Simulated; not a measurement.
RbPbCl3: moving Pb off its site

RbPbCl3, Pm-3m, a = 5.641 Å. The structure is a Materials Project entry; whether it is the stable form wasn't checked. The program: PBE+D3(BJ), PAW, 420 eV, Γ-centred 6×6×6 mesh on 5 atoms, Gaussian smearing 0.05 eV; no spin polarisation.

```
Rb Pb Cl
1.0
     5.64099    0.00000    0.00000
     0.00000    5.64099    0.00000
     0.00000    0.00000    5.64099
Rb Pb Cl
1 1 3
Direct
  0.50000 0.50000 0.50000
  0.00000 0.00000 0.00000
  0.50000 0.00000 0.00000
  0.00000 0.50000 0.00000
  0.00000 0.00000 0.50000
```

Atom 2 (Pb) moves by x along the unit vector (-1.000, 0.000, 0.000), with its periodic images; all else is held. y is the free energy of the cell over the start, F the force along the path summed over the moved atoms. Symmetry makes y even in x.

```tsv
x (Å)	y (meV)	F (eV/Å)
-0.100	?	?
-0.060	4.67	0.16
-0.020	0.51	0.05
0.000	0.00	0.00
0.030	1.16	-0.08
0.040	2.06	-0.10
0.050	3.23	-0.13
0.070	6.40	-0.19
0.080	8.41	-0.22
0.090	10.71	-0.25
```

Fit y = c2 x² + c4 x⁴ to the energies of the other rows, give the force constant, and predict energy and force of the missing row.

Least squares on the rows shown. y = 1279 x² + 5324 x⁴. The force constant is 2 c2 = 2.56 eV/Å² (for all images moving together, not for a lone atom). The force −dy/dx at the missing row is 0.28 eV/Å (computed 0.28). At x = -0.100 the fit asked for gives 13.32 meV. The run gave 13.33 meV, so the fit is 0.01 meV too low, a small miss on the scale of the series.

Spin–orbit coupling is left out, which can shift energies with elements as heavy as these.

Symmetry holds off the tilts and polar distortions that many cubic perovskites undergo.

Cost: 10 runs of about 5.4 core-minutes in all, on Intel Xeon Processor @ 2.50GHz (Skylake/Cascade Lake) (shared hosts).